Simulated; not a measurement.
## Spin-resolved density of states of GdTe (Fm-3m)

Geometry: a structure from the Materials Project; nothing is relaxed.

Functional, mesh and filling: PBE, 11×11×11 k mesh, Fermi–Dirac smearing of 0.03 eV. LAPW is all-electron LAPW. Site moments are integrated in spheres about the atoms.

The input and its command:

```yaml
crystal:
  lattice:
    - [0.0, 3.1129287316, 3.1129287316]
    - [3.1129287316, 0.0, 3.1129287316]
    - [3.1129287316, 3.1129287316, 0.0]
  atoms:
    - { symbol: Gd, position: [0.0, 0.0, 0.0], spin: 6.8 }
    - { symbol: Te, position: [0.5, 0.5, 0.5] }
magnetization:
  spin_polarized: true
kpoints:
  mp_grid: { grid: [11, 11, 11] }
scf:
  occupations: { method: fermi_dirac, width: 0.03 }
hamiltonian:
  xc: pbe
  pseudopotentials: { kind: all_electron, lapw: { basis_error: 0.001 } }
output:
  forces: true
  stress: true
  eigenvalues: false
  populations: true
  dos: { projected: true, de: 0.1, e_range: [-8, 5] }
```

Command: `dft run input.yaml --threads 1 --pin off --max-ram 3072MiB --backend cpu --events-out ev --progress --plain --runs-dir out`

Q: Give the density of states by spin, smoothed by a Gaussian of 0.15 eV.

A: 
```csv
E − E_F (eV),majority (states/eV/cell),minority (states/eV/cell)
-7.00,0.00,0.00
-6.60,0.00,0.00
-6.20,0.01,0.00
-5.80,0.24,0.11
-5.40,0.88,0.50
-5.00,3.90,0.92
-4.60,14.56,0.72
-4.20,1.19,0.67
-3.80,2.14,2.34
-3.40,1.27,1.48
-3.00,0.71,0.61
-2.60,0.24,0.15
-2.20,0.07,0.01
-1.80,0.01,0.00
-1.40,0.07,0.02
-1.00,0.17,0.14
-0.60,0.28,0.33
-0.20,0.44,1.19
0.20,0.61,12.59
0.60,0.81,3.85
1.00,0.90,0.90
1.40,1.35,0.98
1.80,2.04,0.97
2.20,1.73,1.57
2.60,1.48,1.95
3.00,1.39,1.43
3.40,1.03,1.53
3.80,0.66,1.65
```
Site moments (μB): Gd1 6.79, Te2 -0.04. Cell moment 6.75 μB.

Löwdin populations of d and f shells (filled inner shells left out):

```
 shell    up  down
Gd1 5d  1.12  1.01
Gd1 4f  6.99  0.29
```

Further occupied bands lie below the window, the nearest with its top at -11.8 eV.

Without U a semilocal functional puts the f levels too near the Fermi level, which can change moments and the order of magnetic states; site and cell moments are spin moments. Spin–orbit coupling is left out although heavy atoms are present. With open f shells a run can end in a state that isn't the lowest. The magnetic state is the one that this cell and start allow. It needn't be the compound's measured order, which may need a larger cell or be absent.

Time and hardware: the run behind this (2 atoms in its input) took 56 s of wall time on one thread of Arm Neoverse V2, with a peak memory of 0.57 GiB. The host was shared, so the time is rough. The program was a development build.
